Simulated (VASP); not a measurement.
# MoH (P6_3/mmc) in VASP: single point with PBE

Aim: the single point of MoH with PBE.

Everything below comes from runs of VASP 6.6.1. Logs are shortened: lines on timing, memory, paths and dates and some standing lists are left out, and cuts for length are marked.

## 1. The structure

The structure is hexagonal, space group P6_3/mmc (No. 194). Conventional cell: a = 2.929 Å, b = 2.929 Å, c = 5.140 Å, α = 90.00°, β = 90.00°, γ = 120.00°. Mo (site symmetry -3m) has 6 H at 2.12 Å as nearest neighbours. H (site symmetry -6m2) has 6 Mo at 2.12 Å as nearest neighbours.

The cell comes from a database or a generator and needn't be the stable form of this composition.

## 2. Single point, PBE

INCAR reads:

```
SYSTEM = MoH
  PREC = Accurate
  ENCUT = 450
  EDIFF = 1E-7
  ISMEAR = 0
  SIGMA = 0.02
  LREAL = .False.
  LASPH = .True.
  NELM = 60
  ALGO = Normal
  ISIF = 2
  LWAVE = .False.
  LCHARG = .False.
  GGA = PE
  NBANDS = 23
```

KPOINTS reads:

```
regular mesh
0
Gamma
  5 5 3
  0 0 0
```

POSCAR reads:

```
MoH
1.0
    2.9289778462      0.0000000000      0.0000000000
   -1.4644889231      2.5365692220      0.0000000000
    0.0000000000      0.0000000000      5.1397760000
Mo H
2 2
Direct
    0.0000000000      0.0000000000      0.5000000000
    0.0000000000      0.0000000000      0.0000000000
    0.6666666667      0.3333333333      0.7500000000
    0.3333333333      0.6666666667      0.2500000000
```

Potentials or basis: VASP PAW PBE potentials, release 64 (Mo_sv_GW, H_GW).

Launch:

```bash
cat potpaw_PBE.64/Mo_sv_GW/POTCAR potpaw_PBE.64/H_GW/POTCAR > POTCAR
mpirun -np 1 vasp_std > vasp.out
```

OUTCAR:

```text
SYSTEM = MoH
   PREC = Accurate
   ENCUT = 450
   EDIFF = 1E-7
   ISMEAR = 0
   LREAL = .False.
   LASPH = .True.
   NELM = 60
   ISIF = 2
   GGA = PE

 ion  position               nearest neighbor table
   1  0.000  0.000  0.500-   2 2.57   2 2.57
   2  0.000  0.000  0.000-   1 2.57   1 2.57
   3  0.667  0.333  0.750-
   4  0.333  0.667  0.250-

  LATTYP: Found a hexagonal cell.
 ALAT       =     2.9289778462
 C/A-ratio  =     1.7548019377

  Lattice vectors:

 A1 = (   2.9289778462,   0.0000000000,   0.0000000000)
 A2 = (  -1.4644889231,   2.5365692220,   0.0000000000)
 A3 = (   0.0000000000,   0.0000000000,   5.1397760000)

Analysis of symmetry for initial positions (statically):
=====================================================================
 Subroutine PRICEL returns:
 Original cell was already a primitive cell.

 Routine SETGRP: Setting up the symmetry group for a
 hexagonal supercell.

 Subroutine GETGRP returns: Found 24 space group operations
 (whereof 12 operations were pure point group operations)
 out of a pool of 24 trial point group operations.

The static configuration has the point symmetry D_3d.
 The point group associated with its full space group is D_6h.

Analysis of symmetry for dynamics (positions and initial velocities):
=====================================================================
 Subroutine PRICEL returns:
 Original cell was already a primitive cell.

 Routine SETGRP: Setting up the symmetry group for a
 hexagonal supercell.

 Subroutine GETGRP returns: Found 24 space group operations
 (whereof 12 operations were pure point group operations)
 out of a pool of 24 trial point group operations.

The dynamic configuration has the point symmetry D_3d.
 The point group associated with its full space group is D_6h.

 Subroutine INISYM returns: Found 24 space group operations
 (whereof 12 operations are pure point group operations),
 and found     1 'primitive' translations

----------------------------------------------------------------------------------------

                                     Primitive cell

  volume of cell :      38.1862

  direct lattice vectors                    reciprocal lattice vectors
     2.928977846  0.000000000  0.000000000     0.341416034  0.197116639  0.000000000
    -1.464488923  2.536569222  0.000000000     0.000000000  0.394233278  0.000000000
     0.000000000  0.000000000  5.139776000     0.000000000  0.000000000  0.194561008

  length of vectors
     2.928977846  2.928977846  5.139776000     0.394233278  0.394233278  0.194561008

  position of ions in fractional coordinates (direct lattice)
     0.000000000  0.000000000  0.500000000
     0.000000000  0.000000000  0.000000000
     0.666666667  0.333333333  0.750000000
     0.333333333  0.666666667  0.250000000

  ion indices of the primitive-cell ions
   primitive index   ion index
                 1           1
                 2           2
                 3           3
                 4           4

----------------------------------------------------------------------------------------

 KPOINTS: regular mesh

Automatic generation of k-mesh.
 Grid dimensions read from file:
 generate k-points for:    5    5    3

 Generating k-lattice:

  Cartesian coordinates                     Fractional coordinates (reciprocal lattice)
     0.068283207  0.039423328  0.000000000     0.200000000  0.000000000  0.000000000
     0.000000000  0.078846656  0.000000000     0.000000000  0.200000000  0.000000000
     0.000000000  0.000000000  0.064853669     0.000000000  0.000000000  0.333333333

  Length of vectors
     0.078846656  0.078846656  0.064853669

  Shift w.r.t. Gamma in fractional coordinates (k-lattice)
     0.000000000  0.000000000  0.000000000

 Subroutine IBZKPT returns following result:
 ===========================================

 Found     10 irreducible k-points:

 Following reciprocal coordinates:
            Coordinates               Weight
  0.000000  0.000000  0.000000      1.000000
  0.200000  0.000000  0.000000      6.000000
  0.400000 -0.000000  0.000000      6.000000
  0.200000  0.200000  0.000000      6.000000
  0.400000  0.200000  0.000000      6.000000
  0.000000  0.000000  0.333333      2.000000
  0.200000  0.000000  0.333333     12.000000
  0.400000 -0.000000  0.333333     12.000000
  0.200000  0.200000  0.333333     12.000000
  0.400000  0.200000  0.333333     12.000000
   k-points           NKPTS =     10   k-points in BZ     NKDIM =     10   number of bands    NBANDS=     23
   number of dos      NEDOS =    301   number of ions     NIONS =      4
   total plane-waves  NPLWV =  14400
   dimension x,y,z NGX =    20 NGY =   20 NGZ =   36
   dimension x,y,z NGXF=    40 NGYF=   40 NGZF=   72
   ions per type =               2   2
   NGX,Y,Z   is equivalent  to a cutoff of  11.35, 11.35, 11.64 a.u.
   NGXF,Y,Z  is equivalent  to a cutoff of  22.70, 22.70, 23.29 a.u.
 SYSTEM =  MoH
   PREC   = accura    normal or accurate (medium, high low for compatibility)
   ISTART =      0    job   : 0-new  1-cont  2-samecut
   ICHARG =      2    charge: 1-file 2-atom 10-const
   ISPIN  =      1    spin polarized calculation?
   LNONCOLLINEAR =      F non collinear calculations
   LSORBIT =      F    spin-orbit coupling
   LASPH  =      T    aspherical Exc in radial PAW
   ENCUT  =  450.0 eV  33.07 Ry    5.75 a.u.   5.07  5.07  8.89*2*pi/ulx,y,z
   NELM   =     60;   NELMIN=  2; NELMDL= -5     # of ELM steps
   EDIFF  = 0.1E-06   stopping-criterion for ELM
   LREAL  =      F    real-space projection
[... 7 lines left out ...]
   TEBEG  =    0.0;   TEEND  =   0.0 temperature during run
   PSTRESS=    0.0 pullay stress
   NELECT =      30.0000    total number of electrons
   NUPDOWN=      -1.0000    fix difference up-down
   EMIN   =  10.00;   EMAX   =-10.00  energy-range for DOS
   EFERMI =   0.00;   METHOD = LEGACY
   ISMEAR =     0;   SIGMA  =   0.02  broadening in eV -4-tet -1-fermi 0-gaus
   EFERMI_NEDOS =   21; number of points for ismear=-14 and -15
   IALGO  =     38    algorithm
   IMIX   =      4    mixing-type and parameters
     AMIX     =   0.40;   BMIX     =  1.00
     AMIX_MAG =   1.60;   BMIX_MAG =  1.00
  volume/ion in A,a.u.               =       9.55        64.42
  Fermi-wavevector in a.u.,A,eV,Ry     =   1.510589  2.854599 31.046841  2.281878
  Thomas-Fermi vector in A             =   2.620759
   LORBIT       =      0    0 simple, 1 ext, 2 COOP (PROOUT), +10 PAW based schemes
   GGA     = PE    functional components
   LHFCALC =     F    Hartree Fock is set to
   AEXX    =    0.0000 exact exchange contribution
   IVDW    =     0    specifies the selected vdW correction
   LEPSILON=     F    determine dielectric tensor
   LRPA    =     F    only Hartree local field effects (RPA)
 non-spin polarized calculation
 Gauss-broadening in eV      SIGMA  =   0.02
  energy-cutoff  :      450.00
  volume of cell :       38.19
 maximum number of plane-waves:       845
   NGX = 11   NGY = 11   NGZ = 17

 number of electron      30.0000001 magnetization

 Free energy of the ion-electron system (eV)
  ---------------------------------------------------
  ext. energy  EPLUGINS =         0.00000000
  ---------------------------------------------------
  free energy    TOTEN  =       -28.51619166 eV

  energy without entropy =      -28.51565309  energy(sigma->0) =      -28.51592237

 E-fermi :  10.9868     XC(G=0): -12.7674

 val. band max:       10.7990008123   @ k =   0.2000   0.2000   0.3333
 cond. band min:      10.9971859495   @ k =   0.0000   0.0000   0.3333
 fundamental gap:      0.1981851372
 Fermi energy:        10.9868065856

 k-point     1 :       0.0000    0.0000    0.0000
  band No.  band energies     occupation
      1     -50.3756      2.00000
      2     -50.1469      2.00000
      3     -25.3826      2.00000
      4     -24.0051      2.00000
      5     -24.0051      2.00000
      6     -23.8382      2.00000
[... 15 lines left out ...]
     22      19.6429      0.00000
     23      20.2463      0.00000

 k-point     2 :       0.2000    0.0000    0.0000
  band No.  band energies     occupation
      1     -50.3398      2.00000
      2     -50.1135      2.00000
      3     -25.3251      2.00000
      4     -24.2875      2.00000
      5     -24.0852      2.00000
      6     -24.0690      2.00000
[... 15 lines left out ...]
     22      19.4251      0.00000
     23      20.4138      0.00000

 k-point     3 :       0.4000   -0.0000    0.0000
  band No.  band energies     occupation
      1     -50.2812      2.00000
      2     -50.0592      2.00000
      3     -25.2332      2.00000
      4     -24.7230      2.00000
      5     -24.4751      2.00000
      6     -24.1699      2.00000
[... 15 lines left out ...]
     22      17.7709      0.00000
     23      18.7572      0.00000

 k-point     4 :       0.2000    0.2000    0.0000
  band No.  band energies     occupation
      1     -50.2924      2.00000
      2     -50.0696      2.00000
      3     -25.2505      2.00000
      4     -24.5697      2.00000
      5     -24.3385      2.00000
      6     -24.2271      2.00000
[... 15 lines left out ...]
     22      18.8593      0.00000
     23      19.2818      0.00000

 k-point     5 :       0.4000    0.2000    0.0000
  band No.  band energies     occupation
      1     -50.2630      2.00000
      2     -50.0423      2.00000
      3     -25.2047      2.00000
      4     -24.7017      2.00000
      5     -24.4577      2.00000
      6     -24.3634      2.00000
[... 15 lines left out ...]
     22      16.9644      0.00000
     23      19.2034      0.00000

 k-point     6 :       0.0000    0.0000    0.3333
  band No.  band energies     occupation
      1     -50.3195      2.00000
      2     -50.2051      2.00000
      3     -24.9922      2.00000
      4     -24.1673      2.00000
      5     -23.9635      2.00000
      6     -23.9635      2.00000
[... 15 lines left out ...]
     22      17.9030      0.00000
     23      20.8988      0.00000

 k-point     7 :       0.2000    0.0000    0.3333
  band No.  band energies     occupation
      1     -50.2842      2.00000
      2     -50.1711      2.00000
      3     -24.9432      2.00000
      4     -24.2416      2.00000
      5     -24.1363      2.00000
      6     -24.1275      2.00000
[... 15 lines left out ...]
     22      18.1349      0.00000
     23      21.7829      0.00000

 k-point     8 :       0.4000   -0.0000    0.3333
  band No.  band energies     occupation
      1     -50.2267      2.00000
      2     -50.1157      2.00000
      3     -24.8615      2.00000
      4     -24.6625      2.00000
      5     -24.5378      2.00000
      6     -24.1249      2.00000
[... 15 lines left out ...]
     22      17.6002      0.00000
     23      20.7941      0.00000

 k-point     9 :       0.2000    0.2000    0.3333
  band No.  band energies     occupation
      1     -50.2377      2.00000
      2     -50.1263      2.00000
      3     -24.8774      2.00000
      4     -24.5140      2.00000
      5     -24.3970      2.00000
      6     -24.1804      2.00000
[... 15 lines left out ...]
     22      18.2753      0.00000
     23      21.1447      0.00000

 k-point    10 :       0.4000    0.2000    0.3333
  band No.  band energies     occupation
      1     -50.2088      2.00000
      2     -50.0984      2.00000
      3     -24.8355      2.00000
      4     -24.6416      2.00000
      5     -24.5199      2.00000
      6     -24.3135      2.00000
[... 15 lines left out ...]
     22      17.3383      0.00000
     23      19.1243      0.00000

------------------------ aborting loop because EDIFF is reached ----------------------------------------

  FORCE on cell =-STRESS in cart. coord.  units (eV):
  Direction    XX          YY          ZZ          XY          YZ          ZX
  --------------------------------------------------------------------------------------
  -------------------------------------------------------------------------------------
  Total       -0.6229779     -0.6229779     -3.4015929      0.0000000     -0.0000000     -0.0000000
  in kB      -26.1382311    -26.1382311   -142.7203553      0.0000000     -0.0000000     -0.0000000
  external PRESSURE =     -64.9989392 kB  Pullay stress =       0.0000000 kB

 VOLUME and BASIS-vectors are now :
 -----------------------------------------------------------------------------
  energy-cutoff  :      450.00
  volume of cell :       38.19
      direct lattice vectors                 reciprocal lattice vectors
     2.928977846  0.000000000  0.000000000     0.341416034  0.197116639  0.000000000
    -1.464488923  2.536569222  0.000000000     0.000000000  0.394233278  0.000000000
     0.000000000  0.000000000  5.139776000     0.000000000  0.000000000  0.194561008

 POSITION                                       TOTAL-FORCE (eV/Angst)
 -----------------------------------------------------------------------------------
      0.00000      0.00000      2.56989        -0.000000      0.000000     -0.000000
      0.00000      0.00000      0.00000        -0.000000      0.000000     -0.000000
      1.46449      0.84552      3.85483         0.000000      0.000000     -0.000000
     -0.00000      1.69105      1.28494         0.000000     -0.000000      0.000000
 -----------------------------------------------------------------------------------
    total drift:                               -0.000000      0.000000      0.000000

  FREE ENERGIE OF THE ION-ELECTRON SYSTEM (eV)
  ---------------------------------------------------
  free  energy   TOTEN  =       -28.5161916582 eV

  energy  without entropy=      -28.5156530893  energy(sigma->0) =      -28.51592237
```

Wall time 8.3 s (1 thread of Intel Xeon 6975P-C (Granite Rapids), shared host); peak memory 0.14 GiB.

Results:

| Property | Result |
| --- | --- |
| Free energy | -28.5162 eV |
| Pressure | -6.5 GPa |
| Band gap on the k mesh | none (metal or under the smearing width) |

Levels at points of the mesh, in eV from the Fermi level:
```tsv
k point	band 12	band 13	band 14	band 15	band 16	band 17	band 18	band 19
(0.00, 0.00, 0.00)	-4.09	-1.63	-1.63	-0.71	-0.71	-0.51	-0.51	3.00
```

Caveat: the k mesh is coarse (spacing up to 0.50 Å⁻¹), so the values aren't converged.
